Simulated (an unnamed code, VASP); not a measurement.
GaP in VASP and in the unnamed code

```
Ga P
1.0
     3.88111    0.00000    0.00000
    -1.94056    3.36114    0.00000
     0.00000    0.00000    6.39368
Ga P
2 2
Direct
  0.66667 0.33333 0.49995
  0.33333 0.66667 0.99995
  0.66667 0.33333 0.87405
  0.33333 0.66667 0.37405
```

Alike in both runs: task relaxation of cell and atoms; functional PBE; dispersion D3(BJ); k mesh 9 × 9 × 4; occupations gaussian, width 0.02 eV; no spin polarisation.

|  | VASP | unnamed code |
| --- | --- | --- |
| version | VASP 6.6.1 | unnamed code |
| potentials or method | VASP PAW PBE potentials, release 64 (Ga_d, P) | scalar-relativistic, plane waves, PAW |
| plane-wave cutoff (eV) | 600 | 420 |
| valence electrons in the cell | 36 | 36 |

|  | VASP | unnamed code | unnamed code less VASP |
| --- | --- | --- | --- |
| gap on the k mesh at the Fermi level, each at its own relaxed structure (eV) | 1.38 | 1.38 | +0.001 |
| relaxed volume (Å³/atom) | 20.18 | 20.19 | +0.008 |
| relaxed cell length with the largest relative difference (Å) | 6.328 | 6.330 | +0.0011 |
| energy change over the relaxation (meV/atom) | -6 | -5 | +0.2 |

Caveats: an odd mesh through Γ misses points on the zone boundary, where band edges often lie. Expect the measured gap to be larger: semilocal functionals such as PBE lack the derivative discontinuity.

How long it took:

- unnamed code: 8.3 s of wall time on 2 threads of an AMD EPYC 9R45 (Zen 5), started by `dft run input.yaml --threads 2 --pin off --max-ram 5120MiB --backend cpu --events-out ev --progress --plain --runs-dir out`.

Each run was timed once on a shared host, so it is rough. The unnamed code's time covers its whole relaxation, of 5 steps. The unnamed code was a development build.
